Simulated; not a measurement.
The system is AgAu.

```xyz
2
Lattice="1.4576 0.8415 4.7306 -1.4576 0.8415 4.7306 0.0000 -1.6831 4.7306" Properties=species:S:1:pos:R:3 pbc="T T T"
Au    0.0000    0.0000    7.0960
Ag    0.0000    0.0000    0.0000
```

The cell comes from a database or a generator and needn't be the stable form of this composition.

Base run:

```yaml
Program: an electronic-structure code
Functional: PBE
Potentials_or_basis: all-electron LAPW, scalar-relativistic
Cutoff: 242 eV (chosen from the basis error)
Basis_error_allowed: 0.001 eV/atom
k_mesh: 11 × 11 × 11
Occupations: fermi-dirac, width 0.05 eV
Spin: no spin polarisation
```

Its results: pressure 3.1 GPa.

Question: The run is repeated on the same cell with these changes: functional from PBE to PBEsol. What comes out?

Answer: Pressure -4.8 GPa.

PBEsol binds more tightly than PBE, so the same cell stands under less pressure.

Wall-clock times with 2 atoms in the input: PBE band structure, 2 min; PBEsol band structure, 2 min. They ran on one thread of Intel Xeon at 2.5 GHz (Skylake/Cascade Lake). Each time covers all that its run computed. The hosts were shared, and the program was a development build.
